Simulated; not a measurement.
# AcBr3 (P6_3/m): reference runs

How does AcBr3 come out in PBE? The cell is run as given and disturbed.

Everything below comes from runs of the program. Logs are shortened: lines on timing, memory, paths and dates and some standing lists are left out, and cuts for length are marked.

**1. The structure**

The structure is hexagonal, space group P6_3/m (No. 176). The conventional cell has a = 8.070 Å, b = 8.070 Å, c = 4.690 Å, α = 90.00°, β = 90.00°, γ = 120.00°. Ac (site symmetry -6) is surrounded by 9 Br at 3.20 to 3.22 Å. Around Br (site symmetry m) lie 3 Ac at 3.20 to 3.22 Å and 4 Br at 3.62 Å.

**2. Single point, PBE**

File input.yaml:

```yaml
crystal:
  lattice:
    - [8.07, 0.0, 0.0]
    - [-4.035, 6.9888250085, 0.0]
    - [0.0, 0.0, 4.69]
  atoms:
    - { symbol: Ac, position: [0.6666666667, 0.3333333333, 0.75] }
    - { symbol: Ac, position: [0.3333333333, 0.6666666667, 0.25] }
    - { symbol: Br, position: [0.2919999999, 0.917, 0.75] }
    - { symbol: Br, position: [0.917, 0.6250000001, 0.25] }
    - { symbol: Br, position: [0.6250000001, 0.7080000001, 0.75] }
    - { symbol: Br, position: [0.7080000001, 0.083, 0.25] }
    - { symbol: Br, position: [0.083, 0.3749999999, 0.75] }
    - { symbol: Br, position: [0.3749999999, 0.2919999999, 0.25] }
hamiltonian:
  xc: pbe
  pseudopotentials: { kind: paw }
kpoints:
  mp_grid: { grid: [4, 4, 6] }
scf:
  occupations: { method: fermi_dirac, width: 0.05 }
output:
  forces: true
  stress: true
  eigenvalues: true
```

Potentials or basis: built-in PAW earlier set.

The run is started by

```sh
$ dft run input.yaml --threads 4 --pin off --max-ram 10240MiB --backend cpu --events-out ev --progress --plain --runs-dir out
```

What it wrote:

```text
Warning: RAYON_NUM_THREADS=4 ignored (pool sized by the plan → 4); use --threads N
Engine: dft, aarch64-unknown-linux-gnu
Pseudopotentials: kind: paw
Pseudopotential: Ac, paw, valence charge 21, recommended cutoff 590 eV (normal), Ac.paw
Pseudopotential: Br, paw, valence charge 7, recommended cutoff 420 eV (normal), Br.paw
Functional definition: PBE
  parameter kappa = 0.804
  parameter beta = 0.06672455060314922
  exchange = pbe_x(kappa = kappa, mu = beta*pi^2/3)
  correlation = pbe_c(beta = beta)
Crystal: 8 atoms, lattice volume = 264.515 Å³
Basis set: ecut = 590 eV, 8635 PW (Γ), exchange–correlation on 144×144×90 points (8 copies of the dense FFT grid, shifted against one another)
Bands: 51, of which v1, the nominal top of the filled ones, is band 42 counted from 1 (41 counted from 0)
Symmetry: 12 space group operations
Space group: P63/m (ITA 176), of the structure as read, at distance tolerance 6.4e-5 Å
k-points: 16 of 96
Non-local potential: Ac, projectors of the file, l = 0: 3, l = 1: 3, l = 2: 3, l = 3: 3
Non-local potential: Br, projectors of the file, l = 0: 2, l = 1: 2, l = 2: 2
PAW form: soft (Blöchl's): semilocal exchange-correlation on the pseudo side does not see the compensation charge
PAW one-centre angular grid: Ac, 590 points (default); XC on 64 Gauss nodes
PAW one-centre angular grid: Br, 110 points (default); XC on 64 Gauss nodes
Initial density: superposition of atomic densities (chi_scale 0.1, normalization cell, long waves kept (reshape's long-wave potential 0.07 eV rms))
Initial wavefunctions: pseudopotential atomic-orbital guess
Functional: x = pbe(κ = 0.804, μ = 0.2195149727645171), c = pbe(β = 0.06672455060314922)
SCF iter   1: F=—  HF=-48792.523609 eV  |F-HF|=—  |Δ(HF+E_count)|=         —  Δρ=5.94e-2  dr2=3.14e1  ethr=3.10e-3  ⟨swp⟩=18.3  Hψ=5953  notcnv=0
preconditioner: auto → Resta (q_TF=auto, 2.254 Å⁻¹)  ε∞=4.6  [insulator: Δε(μ)=1.961 eV  Ē_g=9.298 eV  σ=0.050 eV  W_gap=1.00  n_scr=56 (ndim 8)  ℏωp=17.7 eV  f_vac=0.064  D(μ)=0.00/eV (n_scr^D=0)  ε∞_Penn≈4.6]
SCF iter   2: F=—  HF=-48785.542067 eV  |F-HF|=—  |Δ(HF+E_count)|=    6.98e0  Δρ=1.53e-2  dr2=1.77e0  ethr=3.10e-3  ⟨swp⟩=10.5  Hψ=4137  notcnv=0  defer=3
SCF iter   3: F=—  HF=-48785.046391 eV  |F-HF|=—  |Δ(HF+E_count)|=   4.96e-1  Δρ=7.33e-3  dr2=3.27e-1  ethr=2.11e-3  ⟨swp⟩=7.2  Hψ=1763  notcnv=0  defer=19
SCF iter   4: F=—  HF=-48784.964680 eV  |F-HF|=—  |Δ(HF+E_count)|=   8.17e-2  Δρ=1.68e-3  dr2=1.10e-2  ethr=3.89e-4  ⟨swp⟩=6.9  Hψ=1891  notcnv=0  defer=34
SCF iter   5: F=—  HF=-48784.970256 eV  |F-HF|=—  |Δ(HF+E_count)|=   5.58e-3  Δρ=4.09e-4  dr2=1.10e-3  ethr=1.31e-5  ⟨swp⟩=3.1  Hψ=1357  notcnv=0  defer=23
automatic band count: iteration 5 solves 50 bands in place of 51: the levels show a gap, and the empty bands left out lie too high to hold charge; the band table lists the bands solved (type scf.n_extra_bands for more)
SCF iter   6: F=—  HF=-48784.971481 eV  |F-HF|=—  |Δ(HF+E_count)|=   1.22e-3  Δρ=1.04e-4  dr2=5.35e-5  ethr=1.30e-6  ⟨swp⟩=2.2  Hψ=1203  notcnv=0  defer=22
SCF iter   7: F=—  HF=-48784.971434 eV  |F-HF|=—  |Δ(HF+E_count)|=   4.69e-5  Δρ=3.48e-5  dr2=6.45e-6  ethr=6.37e-8  ⟨swp⟩=2.0  Hψ=1230  notcnv=0  defer=22
SCF iter   8: F=—  HF=-48784.971438 eV  |F-HF|=—  |Δ(HF+E_count)|=   3.67e-6  Δρ=1.01e-5  dr2=7.56e-7  ethr=7.68e-9  ⟨swp⟩=2.5  Hψ=1310  notcnv=0  defer=22
SCF iter   9: F=-48784.971438 eV  HF=-48784.971438 eV  |F-HF|=4.72e-9  |Δ(HF+E_count)|=   4.77e-7  Δρ=1.68e-6  dr2=1.26e-8  ethr=1.19e-10  ⟨swp⟩=20.1  Hψ=5975  notcnv=0
SCF 1 converged in 9 iterations: F = -48784.971438 eV  dr2 = 1.26e-8
SCF converged after 9 iterations
Free energy (F): -48784.971438 eV
Harris-Foulkes:  -48784.971438 eV  (|F-HF|=4.72e-9)
Internal energy: -48784.971438 eV  (E = F + TS)
E sigma→0 (E₀):  -48784.971438 eV
Fermi energy:    7.185529 eV
--- Per-component energies (eV) ---
  E_band       = -1533.185326
  E_kinetic    = 1594.412075
  E_local      = -9861.728756  (includes V_loc(G=0)·N_el)
  E_nonlocal   = 1683.196733
  E_hartree    = 3531.950253
  E_xc         = -2825.388985
  E_vxc        = -1069.624007  (∫ρ·V_xc dr)
  E_paw        = -36781.641680  (= ΣΔE_a)
  E_vpaw       = -943.346225  (= ΣTr[D̂ρ^β])
  E_aug_tail   = 0.001577  (compensation charges beyond the density's cutoff)
  E_ewald      = -6125.772654
  E_smearing   = -0.000000  (= −TS)
  E_closure    = -0.000000  (closes the sum)
  Σ components = -48784.971438   (vs F -48784.971438, Δ=0.00e0)
--- Forces (eV/Å), atoms counted from 1 ---
  atom   1  Ac     0.00000000    -0.00000000     0.00000000
  atom   2  Ac    -0.00000000     0.00000000     0.00000000
  atom   3  Br     0.18119895    -0.08692402     0.00000000
  atom   4  Br     0.01532107    -0.20038490     0.00000000
  atom   5  Br    -0.16587788    -0.11346089     0.00000000
  atom   6  Br    -0.18119895     0.08692402     0.00000000
  atom   7  Br    -0.01532107     0.20038490     0.00000000
  atom   8  Br     0.16587788     0.11346089     0.00000000
  max |Σ_I F_I| component: 5.55e-17 eV/Å
--- Stress (GPa, compression-positive) ---
        0.615997      -0.000000       0.000000
        0.000000       0.615997       0.000000
        0.000000       0.000000       0.815909
  P = ⅓ Tr σ = 0.6826 GPa (6.826 kbar)
--- Band table (eV; the first three rows and the last of 16) ---
  k-point 0: bands = ["-67.8544", "-67.8544", "-67.8544", "-67.8544", "-67.8534", "-67.8534", "-67.8513", "-67.8513", "-67.8513", "-67.8513", "-28.5844", "-28.5810", "-9.0809", "-9.0809", "-8.7349", "-8.7349", "-8.5296", "-8.2629", "-8.2200", "-7.7718", "-7.5056", "-7.5056", "-7.0618", "-7.0618", "2.0799", "2.4605", "2.9003", "2.9003", "3.2636", "3.4541", "3.4541", "3.5684", "3.5684", "3.5882", "3.5882", "3.8773", "4.2834", "4.2834", "4.5617", "5.1126", "5.1126", "5.1300", "9.1114", "9.8564", "9.8564", "9.9804", "10.2638", "10.2638", "10.6353", "10.8733"]
  k-point 1: bands = ["-67.8544", "-67.8544", "-67.8544", "-67.8544", "-67.8534", "-67.8534", "-67.8513", "-67.8513", "-67.8513", "-67.8513", "-28.5831", "-28.5801", "-9.0120", "-9.0120", "-8.8366", "-8.6833", "-8.6833", "-8.6066", "-7.8686", "-7.5674", "-7.5674", "-7.4652", "-7.1558", "-7.1558", "2.1315", "2.6719", "2.9041", "2.9041", "2.9253", "2.9253", "3.3308", "3.5391", "3.5391", "3.8696", "4.1801", "4.1801", "4.3540", "4.3540", "4.5301", "4.6826", "4.9499", "4.9499", "9.3297", "9.8107", "9.8107", "10.3765", "10.3765", "10.5101", "10.6875", "11.0091"]
  k-point 2: bands = ["-67.8544", "-67.8544", "-67.8544", "-67.8544", "-67.8534", "-67.8534", "-67.8513", "-67.8513", "-67.8513", "-67.8513", "-28.5803", "-28.5785", "-9.1164", "-8.9967", "-8.8311", "-8.8311", "-8.5890", "-8.5890", "-7.6786", "-7.6786", "-7.4573", "-7.3906", "-7.3906", "-7.1946", "2.3350", "2.6339", "2.6339", "2.8095", "2.8095", "3.1695", "3.5461", "3.5664", "3.6213", "3.6213", "4.1216", "4.3541", "4.3917", "4.3917", "4.5069", "4.5069", "4.7303", "4.7303", "9.8709", "10.0006", "10.0006", "10.5223", "10.7838", "10.7838", "11.1926", "11.1926"]
  k-point 15: bands = ["-67.8544", "-67.8544", "-67.8544", "-67.8544", "-67.8534", "-67.8534", "-67.8513", "-67.8513", "-67.8513", "-67.8513", "-28.5783", "-28.5783", "-9.2560", "-9.2560", "-8.6519", "-8.6519", "-8.3824", "-8.3824", "-7.9323", "-7.9323", "-7.6157", "-7.6157", "-7.0493", "-7.0493", "2.1139", "2.1139", "2.6380", "2.6380", "2.9438", "2.9438", "3.5565", "3.5565", "3.9267", "3.9267", "4.2233", "4.2233", "4.3483", "4.3483", "4.7370", "4.7370", "4.8281", "4.8281", "10.4744", "10.4744", "10.6386", "10.6386", "10.8631", "10.8631", "11.1889", "11.1889"]
```

Run time: 11 s. Hardware: 4 threads of Arm Neoverse V1, shared host; peak memory 1.4 GiB.

What came out:

| Quantity | Value |
| --- | --- |
| Free energy | -48784.9714 eV |
| Pressure | 0.7 GPa |
| Largest force | 0.201 eV/Å |
| Band gap on the k mesh | 3.98 eV, direct |

Forces in eV/Å, atoms in the order of the input:
```
Ac   0.000  0.000  0.000
Ac   0.000  0.000  0.000
Br   0.181 -0.087  0.000
Br   0.015 -0.200  0.000
Br  -0.166 -0.113  0.000
Br  -0.181  0.087  0.000
Br  -0.015  0.200  0.000
Br   0.166  0.113  0.000
```

Stress tensor (GPa, compression positive):
```
0.62 0.00 0.00
0.00 0.62 0.00
0.00 0.00 0.82
```

Levels at points of the mesh, in eV from the valence-band top:
```tsv
k point	band 38	band 39	band 40	band 41	band 42	band 43	band 44	band 45	band 46	band 47
(0.00, 0.00, 0.00)	-0.85	-0.57	-0.02	-0.02	0.00	3.98	4.73	4.73	4.85	5.13
(0.00, 0.00, -0.50)	-1.10	-0.45	-0.45	-0.45	-0.45	5.40	5.40	5.40	5.40	5.57
(0.00, -0.50, 0.00)	-0.68	-0.53	-0.52	-0.32	-0.07	4.43	4.55	4.69	5.00	5.04
(0.00, -0.50, -0.50)	-0.82	-0.42	-0.42	-0.26	-0.26	5.19	5.19	5.65	5.65	5.77
```

Caveat: spin-orbit coupling is left out, which moves the levels of the heavy elements.

**3. Single point, PBE (atoms moved at random, drawn with an rms of 0.05 Å)**

File input.yaml:

```yaml
crystal:
  lattice:
    - [8.07, 0.0, 0.0]
    - [-4.035, 6.9888250085, 0.0]
    - [0.0, 0.0, 4.69]
  atoms:
    - { symbol: Ac, position: [0.663969, 0.329962, 0.743641] }
    - { symbol: Ac, position: [0.326829, 0.667015, 0.253659] }
    - { symbol: Br, position: [0.29296, 0.920899, 0.749948] }
    - { symbol: Br, position: [0.920695, 0.628508, 0.244439] }
    - { symbol: Br, position: [0.624365, 0.712818, 0.755551] }
    - { symbol: Br, position: [0.709286, 0.082593, 0.255568] }
    - { symbol: Br, position: [0.080892, 0.378954, 0.747883] }
    - { symbol: Br, position: [0.376328, 0.291669, 0.254523] }
hamiltonian:
  xc: pbe
  pseudopotentials: { kind: paw }
kpoints:
  mp_grid: { grid: [4, 4, 6] }
scf:
  occupations: { method: fermi_dirac, width: 0.05 }
output:
  forces: true
  stress: true
  eigenvalues: true
```

Potentials or basis: built-in PAW earlier set.

The run is started by

```sh
$ dft run input.yaml --threads 4 --pin off --max-ram 10240MiB --backend cpu --events-out ev --progress --plain --runs-dir out
```

Run time: 45 s. Hardware: 4 threads of Arm Neoverse V1, shared host; peak memory 1.6 GiB.

It converged, with:

- Free energy: -48784.9425 eV
- Pressure: 0.7 GPa
- Largest force: 0.329 eV/Å
- Band gap on the k mesh: 3.96 eV, direct

Forces on the atoms (eV/Å):
```
Ac  -0.013  0.220  0.143
Ac   0.300  0.064 -0.048
Br   0.124 -0.143  0.034
Br  -0.166 -0.264  0.050
Br  -0.160 -0.284 -0.043
Br  -0.232  0.108 -0.104
Br   0.072  0.118  0.060
Br   0.074  0.180 -0.093
```

Stress tensor (GPa, compression positive):
```
 0.70  0.10 -0.03
 0.10  0.63  0.02
-0.03  0.02  0.86
```

Levels at points of the mesh, in eV from the valence-band top:
```
              k point  band 39  band 40  band 41  band 42  band 43  band 44  band 45  band 46
   (0.00, 0.00, 0.00)    -0.58    -0.05    -0.01     0.00     3.96     4.71     4.71     4.84
  (0.00, 0.00, -0.50)    -0.48    -0.46    -0.45    -0.42     5.35     5.36     5.40     5.41
  (0.00, -0.50, 0.00)    -0.56    -0.49    -0.35    -0.08     4.38     4.56     4.74     4.96
 (0.00, -0.50, -0.50)    -0.48    -0.44    -0.25    -0.23     5.15     5.17     5.59     5.69
  (-0.50, 0.00, 0.00)    -0.56    -0.50    -0.34    -0.05     4.42     4.51     4.63     4.95
 (-0.50, 0.00, -0.50)    -0.42    -0.39    -0.32    -0.26     5.14     5.23     5.58     5.64
 (-0.50, -0.50, 0.00)    -0.54    -0.51    -0.30    -0.10     4.42     4.52     4.67     4.98
(-0.50, -0.50, -0.50)    -0.43    -0.39    -0.27    -0.23     5.09     5.22     5.60     5.67
```

Caveat: spin-orbit coupling is left out, which moves the levels of the heavy elements. A k mesh can miss the band edges.
